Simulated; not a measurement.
# Ge on a Sn site in SnO2

Computed with a plane-wave PAW code (scalar-relativistic, PAW set soft_2): PBE, no spin polarisation, 420 eV cutoff, k-mesh 3×3×3.

The relaxed host crystal (Kohn–Sham gap 0.68 eV):

```xyz
6
Lattice="4.8272 0.0000 0.0000 0.0000 4.8272 0.0000 0.0000 0.0000 3.2382" Properties=species:S:1:pos:R:3 pbc="T T T"
Sn    2.4136    2.4136    1.6191
Sn    0.0000    0.0000    0.0000
O     0.9337    3.8935    1.6191
O     3.8935    0.9337    1.6191
O     1.4799    1.4799    0.0000
O     3.3473    3.3473    0.0000
```

Supercell of 24 atoms, rows of the matrix [[-1,1,0],[-1,-1,0],[1,0,2]] times the cell vectors; Ge on a Sn site at (0.500, 0.500, 0.500) in fractions of the cell above. Atoms are relaxed at the host's cell. The cell loses 1 of its 8 Sn, so this is a heavily doped crystal.

Problem. How does the lattice relax around the defect, and where do the electrons go?

Solution. Distances from the Ge atom (Å), by shell of the perfect crystal:

```csv
shell,perfect crystal,"relaxed, charge 0"
6 O,2.09,1.98 (1.96 to 2.03)
```

| charge | gap of the cell on the mesh (eV) | carriers |
| --- | --- | --- |
| 0 | 0.35 | none in the bands |

On this mesh the host's own supercell has a gap of 0.68 eV.

Formation energy of the neutral defect: 0.68 eV, taking atoms from and to the elements' standard states (no corrections for gases), so it belongs to those chemical potentials alone.

Relaxed cell at charge 0:

```
SnO2 Ge_Sn charge 0
1.0
    -4.8272    4.8272    0.0000
    -4.8272   -4.8272    0.0000
     4.8272    0.0000    6.4763
Ge Sn O
1 7 16
Direct
  0.6250 0.1250 0.2500
  0.8709 0.3709 0.7417
  0.1250 0.6250 0.2500
  0.3791 0.8791 0.7583
  0.0013 0.0013 0.0026
  0.2487 0.2487 0.4974
  0.5018 0.5018 0.0037
  0.7482 0.7482 0.4963
  0.9227 0.1250 0.2500
  0.1837 0.3759 0.7519
  0.4300 0.6250 0.2500
  0.6818 0.8741 0.7481
  0.3273 0.1250 0.2500
  0.5682 0.3759 0.7519
  0.8200 0.6250 0.2500
  0.0663 0.8741 0.7481
  0.5096 0.1953 0.0191
  0.7404 0.4262 0.4809
  0.9983 0.6912 0.9966
  0.2517 0.9447 0.5034
  0.5096 0.8238 0.0191
  0.7404 0.0547 0.4809
  0.9983 0.3053 0.9966
  0.2517 0.5588 0.5034
```

Caveats: semilocal functionals make gaps too small, which shifts levels too; small supercell, so energies and levels can be off by tenths of an eV; the atoms kept the symmetry of the start, so a distorted state could lie lower.

Time and hardware: 4 of the runs behind this (inputs of 6 to 24 atoms) needed 1.8 to 17 s of wall time each, on 8 threads of Arm Neoverse V2. Of these: PBE single point (24 atoms), 2.5 s; PBE cell relaxation (6 atoms), 6.4 s; PBE relaxation (24 atoms), 17 s. Launch command: `dft run input.yaml --threads 8 --pin off --max-ram 16384MiB --backend cpu --events-out ev --progress --plain --runs-dir out`. Each time covers all that its run computed. The machines were shared, so the times are rough. The program was a development build.
